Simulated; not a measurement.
# Notes on TiPbO3

```
Pb Ti O
1.0
     3.85640    0.00000    0.00000
     0.00000    7.71281    0.00000
     0.00000    0.00000    4.12967
Pb Ti O
2 2 6
Direct
  0.00000 0.00000 0.00000
  0.00000 0.50000 0.00000
  0.50000 0.25000 0.54000
  0.50000 0.75000 0.54000
  0.50000 0.25000 0.11800
  0.50000 0.75000 0.11800
  0.50000 0.00000 0.62100
  0.50000 0.50000 0.62100
  0.00000 0.25000 0.62100
  0.00000 0.75000 0.62100
```

Single point with PBE, with U_eff = 4.56 eV on Ti d (all-electron-ortho-atomic projectors), no spin polarisation. Cutoff 420 eV, PAW datasets, 7×4×6 Γ-centred k mesh, fermi-dirac filling (width 0.1 eV).

Task: Which orbitals make up the band edges?

Result: Within 0.7 eV of the edges, the states project mainly on O p (65 %) and Pb s (26 %) below the gap and on Ti d (83 %) above it.

Task: Is the cell too large or too small?

Result: The pressure is 13.1 GPa (compression positive), so with the atoms held at these fractions the cell would first expand; the forces are large, so a full relaxation may end otherwise. The principal stresses 12.5, 12.5, 14.4 GPa differ, so its shape would change too.

Task: What is the band gap?

Result: The gap is 2.45 eV, indirect (the least direct gap found is 2.46 eV).

Task: Which atom feels the largest force, and which way?

Result: The largest is on O5 (and as large on other atoms): 1.22 eV/Å, components (0.00, 0.00, -1.22). It makes 180° with the line to a nearest neighbour, Ti3 at 1.74 Å, pointing away from it.

Origin: a database entry at a rescaled volume. Caveats: no spin-orbit coupling, which can shift this gap by tenths of an eV; atoms or cell far from equilibrium.

Cost: the run behind this (10 atoms in its input) needed 2.7 min of wall time on one thread (processor not recorded). The program was a development build.
